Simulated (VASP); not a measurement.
# CuCl2 (I4/mmm) in VASP: notebook, part 2 of 2

VASP 6.6.1.

## Step 4: Electron localisation function, PBE

INCAR

```
PREC = Accurate
ENCUT = 520
EDIFF = 1E-7
ISMEAR = 0
SIGMA = 0.02
LREAL = False
LASPH = True
NELM = 60
ALGO = Fast
ISIF = 2
LWAVE = False
LCHARG = True
GGA = PE
LELF = True
```

KPOINTS

```
regular mesh
0
Gamma
  8 8 8
```

POSCAR

```
CuCl2
1.0
   -2.2548590000      2.2548590000      6.8599030000
    2.2548590000     -2.2548590000      6.8599030000
    2.2548590000      2.2548590000     -6.8599030000
Cu Cl
1 2
Direct
    0.0000000000      0.0000000000      0.0000000000
    0.0000000000      0.5000000000      0.5000000000
    0.5000000000      0.0000000000      0.5000000000
```

Potentials or basis: VASP PAW PBE potentials, release 64 (Cu, Cl).

Launch:

```console
$ cat potpaw_PBE.64/Cu/POTCAR potpaw_PBE.64/Cl/POTCAR > POTCAR
$ mpirun -np 1 vasp_std > vasp.out
```

OUTCAR:

```text
PREC = Accurate
   ENCUT = 520
   EDIFF = 1E-7
   ISMEAR = 0
   LREAL = False
   LASPH = True
   NELM = 60
   ISIF = 2
   GGA = PE

 ion  position               nearest neighbor table
   1  0.000  0.000  0.000-   2 2.25   3 2.25   2 2.25   3 2.25
   2  0.000  0.500  0.500-   1 2.25   1 2.25
   3  0.500  0.000  0.500-   1 2.25   1 2.25

  LATTYP: Found a body centered tetragonal cell.
 ALAT       =     4.5097180000
 C/A-ratio  =     3.0422758141

  Lattice vectors:

 A1 = (  -2.2548590000,   2.2548590000,   6.8599030000)
 A2 = (   2.2548590000,  -2.2548590000,   6.8599030000)
 A3 = (   2.2548590000,   2.2548590000,  -6.8599030000)

Analysis of symmetry for initial positions (statically):
=====================================================================
 Subroutine PRICEL returns:
 Original cell was already a primitive cell.

 Routine SETGRP: Setting up the symmetry group for a
 body centered tetragonal supercell.

 Subroutine GETGRP returns: Found 16 space group operations
 (whereof 16 operations were pure point group operations)
 out of a pool of 16 trial point group operations.

The static configuration has the point symmetry D_4h.

Analysis of symmetry for dynamics (positions and initial velocities):
=====================================================================
 Subroutine PRICEL returns:
 Original cell was already a primitive cell.

 Routine SETGRP: Setting up the symmetry group for a
 body centered tetragonal supercell.

 Subroutine GETGRP returns: Found 16 space group operations
 (whereof 16 operations were pure point group operations)
 out of a pool of 16 trial point group operations.

The dynamic configuration has the point symmetry D_4h.

 Subroutine INISYM returns: Found 16 space group operations
 (whereof 16 operations are pure point group operations),
 and found     1 'primitive' translations

----------------------------------------------------------------------------------------

                                     Primitive cell

  volume of cell :     139.5137

  direct lattice vectors                    reciprocal lattice vectors
    -2.254859000  2.254859000  6.859903000     0.000000000  0.221743355  0.072887328
     2.254859000 -2.254859000  6.859903000     0.221743355  0.000000000  0.072887328
     2.254859000  2.254859000 -6.859903000     0.221743355  0.221743355  0.000000000

  length of vectors
     7.564856072  7.564856072  7.564856072     0.233415248  0.233415248  0.313592460

  position of ions in fractional coordinates (direct lattice)
     0.000000000  0.000000000  0.000000000
     0.000000000  0.500000000  0.500000000
     0.500000000  0.000000000  0.500000000

  ion indices of the primitive-cell ions
   primitive index   ion index
                 1           1
                 2           2
                 3           3

----------------------------------------------------------------------------------------

 KPOINTS: regular mesh

Automatic generation of k-mesh.
 Grid dimensions read from file:
 generate k-points for:    8    8    8

 Generating k-lattice:

  Cartesian coordinates                     Fractional coordinates (reciprocal lattice)
     0.000000000  0.027717919  0.009110916     0.125000000  0.000000000  0.000000000
     0.027717919  0.000000000  0.009110916     0.000000000  0.125000000  0.000000000
     0.027717919  0.027717919  0.000000000     0.000000000  0.000000000  0.125000000

  Length of vectors
     0.029176906  0.029176906  0.039199058

  Shift w.r.t. Gamma in fractional coordinates (k-lattice)
     0.000000000  0.000000000  0.000000000

 Subroutine IBZKPT returns following result:
 ===========================================

 Found     59 irreducible k-points:

 Following reciprocal coordinates:
            Coordinates               Weight
  0.000000  0.000000  0.000000      1.000000
  0.125000  0.000000  0.000000      8.000000
  0.250000  0.000000  0.000000      8.000000
  0.375000 -0.000000  0.000000      8.000000
  0.500000  0.000000  0.000000      4.000000
  0.125000  0.125000  0.000000      8.000000
[... 16 lines left out ...]
  0.250000  0.125000  0.125000     16.000000
  0.375000  0.125000  0.125000      8.000000
 [... further k-points ...]
   k-points           NKPTS =     59   k-points in BZ     NKDIM =     59   number of bands    NBANDS=     16
   number of dos      NEDOS =    301   number of ions     NIONS =      3
   total plane-waves  NPLWV = 175616
   dimension x,y,z NGX =    56 NGY =   56 NGZ =   56
   dimension x,y,z NGXF=   112 NGYF=  112 NGZF=  112
   ions per type =               1   2
   NGX,Y,Z   is equivalent  to a cutoff of  12.31, 12.31, 12.31 a.u.
   NGXF,Y,Z  is equivalent  to a cutoff of  24.61, 24.61, 24.61 a.u.
 SYSTEM =  unknown system
   PREC   = accura    normal or accurate (medium, high low for compatibility)
   ISTART =      0    job   : 0-new  1-cont  2-samecut
   ICHARG =      2    charge: 1-file 2-atom 10-const
   ISPIN  =      1    spin polarized calculation?
   LNONCOLLINEAR =      F non collinear calculations
   LSORBIT =      F    spin-orbit coupling
   LASPH  =      T    aspherical Exc in radial PAW
   ENCUT  =  520.0 eV  38.22 Ry    6.18 a.u.  14.07 14.07 14.07*2*pi/ulx,y,z
   NELM   =     60;   NELMIN=  2; NELMDL= -5     # of ELM steps
   EDIFF  = 0.1E-06   stopping-criterion for ELM
   LREAL  =      F    real-space projection
   EDIFFG = 0.1E-05   stopping-criterion for IOM
   NSW    =      0    number of steps for IOM
   IBRION =     -1    ionic relax: 0-MD 1-quasi-New 2-CG
   NFREE  =      0    steps in history (QN), initial steepest desc. (CG)
   ISIF   =      2    stress and relaxation
   ISYM   =      2    0-nonsym 1-usesym 2-fastsym
   POTIM  = 0.5000    time-step for ionic-motion
   TEBEG  =    0.0;   TEEND  =   0.0 temperature during run
   PSTRESS=    0.0 pullay stress
   NELECT =      25.0000    total number of electrons
   NUPDOWN=      -1.0000    fix difference up-down
   EMIN   =  10.00;   EMAX   =-10.00  energy-range for DOS
   EFERMI =   0.00;   METHOD = LEGACY
   ISMEAR =     0;   SIGMA  =   0.02  broadening in eV -4-tet -1-fermi 0-gaus
   EFERMI_NEDOS =   21; number of points for ismear=-14 and -15
   IALGO  =     68    algorithm
   IMIX   =      4    mixing-type and parameters
     AMIX     =   0.40;   BMIX     =  1.00
     AMIX_MAG =   1.60;   BMIX_MAG =  1.00
  volume/ion in A,a.u.               =      46.50       313.83
  Fermi-wavevector in a.u.,A,eV,Ry     =   0.922959  1.744140 11.590177  0.851854
  Thomas-Fermi vector in A             =   2.048543
   LORBIT       =      0    0 simple, 1 ext, 2 COOP (PROOUT), +10 PAW based schemes
   GGA     = PE    functional components
   LHFCALC =     F    Hartree Fock is set to
   AEXX    =    0.0000 exact exchange contribution
   IVDW    =     0    specifies the selected vdW correction
   LEPSILON=     F    determine dielectric tensor
   LRPA    =     F    only Hartree local field effects (RPA)
 non-spin polarized calculation
 RMM-DIIS sequential band-by-band and
 Gauss-broadening in eV      SIGMA  =   0.02
  energy-cutoff  :      520.00
  volume of cell :      139.51
 maximum number of plane-waves:      3797
   NGX = 29   NGY = 29   NGZ = 29

 number of electron      25.0000002 magnetization

 Free energy of the ion-electron system (eV)
  ---------------------------------------------------
  ext. energy  EPLUGINS =         0.00000000
  ---------------------------------------------------
  free energy    TOTEN  =        -8.34888783 eV

  energy without entropy =       -8.34763276  energy(sigma->0) =       -8.34826029

 E-fermi :  -3.1303     XC(G=0):  -5.2968

 val. band max:       -3.1407989637   @ k =  -0.3750   0.3750   0.2500
 cond. band min:      -2.9991544361   @ k =   0.5000   0.3750   0.0000
 fundamental gap:      0.1416445276
 Fermi energy:        -3.1302928998

 k-point     1 :       0.0000    0.0000    0.0000
  band No.  band energies     occupation
      1     -17.6802      2.00000
      2     -16.5480      2.00000
      3      -6.8403      2.00000
      4      -6.8403      2.00000
      5      -5.3917      2.00000
      6      -5.0153      2.00000
[... 433 lines left out ...]
      3      -8.4531      2.00000
      4      -7.1018      2.00000
      5      -6.4889      2.00000
      6      -5.5504      2.00000
[... 8 lines left out ...]
     15       3.8990      0.00000
     16       5.1439      0.00000

 [... further k-points ...]

------------------------ aborting loop because EDIFF is reached ----------------------------------------

  FORCE on cell =-STRESS in cart. coord.  units (eV):
  Direction    XX          YY          ZZ          XY          YZ          ZX
  --------------------------------------------------------------------------------------
  -------------------------------------------------------------------------------------
  Total        0.3922347      0.3922347     -0.0333087      0.0000000      0.0000000      0.0000000
  in kB        4.5044296      4.5044296     -0.3825177      0.0000000      0.0000000      0.0000000
  external PRESSURE =       2.8754471 kB  Pullay stress =       0.0000000 kB

 VOLUME and BASIS-vectors are now :
 -----------------------------------------------------------------------------
  energy-cutoff  :      520.00
  volume of cell :      139.51
      direct lattice vectors                 reciprocal lattice vectors
    -2.254859000  2.254859000  6.859903000     0.000000000  0.221743355  0.072887328
     2.254859000 -2.254859000  6.859903000     0.221743355  0.000000000  0.072887328
     2.254859000  2.254859000 -6.859903000     0.221743355  0.221743355  0.000000000

 POSITION                                       TOTAL-FORCE (eV/Angst)
 -----------------------------------------------------------------------------------
      0.00000      0.00000      0.00000        -0.000000      0.000000     -0.000000
      2.25486      0.00000      0.00000        -0.000000     -0.000000      0.000000
      0.00000      2.25486      0.00000         0.000000     -0.000000     -0.000000
 -----------------------------------------------------------------------------------
    total drift:                               -0.000000      0.000000      0.000000

  FREE ENERGIE OF THE ION-ELECTRON SYSTEM (eV)
  ---------------------------------------------------
  free  energy   TOTEN  =        -8.3488878298 eV

  energy  without entropy=       -8.3476327591  energy(sigma->0) =       -8.34826029
```

stdout:

```text
POSCAR found type information on POSCAR CuCl
 POSCAR found :  2 types and       3 ions
 scaLAPACK will be used
 LDA part: xc-table for (Slater+PW92), standard interpolation
 POSCAR, INCAR and KPOINTS ok, starting setup
 FFT: planning ... GRIDC
 FFT: planning ... GRID_SOFT
 FFT: planning ... GRID
 WAVECAR not read
 entering main loop
```

It took 6.5 min on 1 thread of Intel Xeon Platinum 8259CL at 2.50GHz (Skylake/Cascade Lake), shared host; peak memory 0.49 GiB.

Results:

```
Free energy            : -8.3489 eV
Pressure               : 0.3 GPa
Band gap on the k mesh : none (metal or under the smearing width)
```

Levels at points of the mesh, in eV from the Fermi level:
| k point | band 9 | band 10 | band 11 | band 12 | band 13 | band 14 | band 15 | band 16 |
| --- | --- | --- | --- | --- | --- | --- | --- | --- |
| (0.00, 0.00, 0.00) | -1.44 | -1.23 | -0.92 | -0.60 | -0.60 | 3.30 | 5.83 | 8.01 |
| (0.50, 0.00, 0.00) | -1.44 | -1.28 | -0.47 | -0.36 | -0.27 | 6.54 | 6.62 | 8.10 |
| (0.50, 0.50, 0.00) | -0.74 | -0.25 | -0.25 | 0.28 | 2.03 | 5.44 | 8.34 | 8.47 |
| (0.50, 0.50, 0.50) | -1.44 | -1.22 | -0.92 | -0.60 | -0.60 | 3.38 | 6.13 | 7.40 |

Caveat: an odd number of electrons without spin polarisation forces a metal; a magnetic or distorted state may lie lower; the run has no spin polarisation; semilocal functionals often make such compounds metallic where correlation or magnetic order opens a gap, which also shifts bond lengths. With open d or f shells a metallic result of PBE can be an artefact of self-interaction; +U or a hybrid may open a gap.

## Step 5: Single point, PBE

INCAR

```
SYSTEM = CuCl2
PREC = Accurate ; ENCUT = 520
EDIFF = 1E-6 ; ISMEAR = 0
SIGMA = 0.05 ; LREAL = .FALSE.
LASPH = .TRUE. ; NELM = 80
ALGO = Fast ; ISIF = 2
LWAVE = .FALSE. ; LCHARG = .FALSE.
GGA = PE ; NBANDS = 20
```

KPOINTS

```
Automatic mesh
0
G
  8 8 8
  0 0 0
```

POSCAR

```
CuCl2
7.5649
   -0.298068579889      0.298068579889      0.906806831551
    0.298068579889     -0.298068579889      0.906806831551
    0.298068579889      0.298068579889     -0.906806831551
Cu Cl
1 2
Direct
    0.0000000000      0.0000000000      0.0000000000
    0.0000000000      0.5000000000      0.5000000000
    0.5000000000      0.0000000000      0.5000000000
```

Launch:

```console
$ cat potpaw_PBE.64/Cu/POTCAR potpaw_PBE.64/Cl/POTCAR > POTCAR
$ mpirun -np 1 vasp_std > vasp.out
```

Run time: 5.3 min. Hardware: 1 thread of AMD EPYC 9R14 (Zen 4), shared host; peak memory 0.48 GiB.

Results (log left out):

* Free energy: -8.3509 eV
* Pressure: 0.3 GPa
* Band gap on the k mesh: none (metal or under the smearing width)

Stress tensor (GPa, compression positive):
```
0.49 0.00 0.00
0.00 0.49 0.00
0.00 0.00 0.00
```

Levels at points of the mesh, in eV from the Fermi level:
| k point | band 9 | band 10 | band 11 | band 12 | band 13 | band 14 | band 15 | band 16 | band 17 | band 18 |
| --- | --- | --- | --- | --- | --- | --- | --- | --- | --- | --- |
| (0.00, 0.00, 0.00) | -1.46 | -1.25 | -0.94 | -0.63 | -0.63 | 3.27 | 5.81 | 7.98 | 9.07 | 10.30 |
| (0.50, 0.00, 0.00) | -1.46 | -1.29 | -0.49 | -0.38 | -0.29 | 6.52 | 6.59 | 8.08 | 8.13 | 9.87 |
| (0.50, 0.50, 0.00) | -0.76 | -0.27 | -0.27 | 0.25 | 2.01 | 5.42 | 8.31 | 8.44 | 8.51 | 8.68 |
| (0.50, 0.50, 0.50) | -1.46 | -1.24 | -0.94 | -0.63 | -0.63 | 3.35 | 6.11 | 7.37 | 9.81 | 10.01 |

Caveat: an odd number of electrons without spin polarisation forces a metal; a magnetic or distorted state may lie lower; the run has no spin polarisation; semilocal functionals often make such compounds metallic where correlation or magnetic order opens a gap, which also shifts bond lengths. With open d or f shells a metallic result of PBE can be an artefact of self-interaction; +U or a hybrid may open a gap.

## Step 6: For comparison

An earlier run on the cell as given: functional PBE; potentials or basis VASP PAW PBE potentials, release 64 (Cu, Cl); cutoff 520 eV; k mesh 8 × 8 × 8; occupations fermi-dirac, width 0.05 eV; no spin polarisation.

- Pressure: 0.3 GPa
- Band gap on the k mesh: none (metal or under the smearing width)

## Step 7: Summary

| task | level | cell | k mesh | cutoff (eV) | smearing | gap on the mesh (eV) | pressure (GPa) |
| --- | --- | --- | --- | --- | --- | --- | --- |
| relaxation of cell and atoms | r2SCAN | relaxed | 6 × 6 × 6 | 600 | gaussian 0.05 eV | none | 0.0 |
| atomic charges | PBE | as given | 8 × 8 × 8 | 520 | gaussian 0.02 eV | none | 0.2 |
| electron localisation function | PBE | as given | 8 × 8 × 8 | 520 | gaussian 0.02 eV | none | 0.3 |
| single point | PBE | as given | 8 × 8 × 8 | 520 | gaussian 0.05 eV | none | 0.3 |
| single point | PBE | as given | 8 × 8 × 8 | 520 | fermi-dirac 0.05 eV | none | 0.3 |

Alike in all rows: potentials or basis VASP PAW PBE potentials, release 64 (Cu, Cl); no spin polarisation.

Every run on the cell as given and a fine mesh finds a metal.

Caveats: an odd number of electrons without spin polarisation forces a metal; a magnetic or distorted state may lie lower; the run has no spin polarisation; semilocal functionals often make such compounds metallic where correlation or magnetic order opens a gap, which also shifts bond lengths; the PAW data sets were made with another functional, which shifts forces and pressure a little (some runs).

Absolute energies hang on the potentials; compare differences alone.
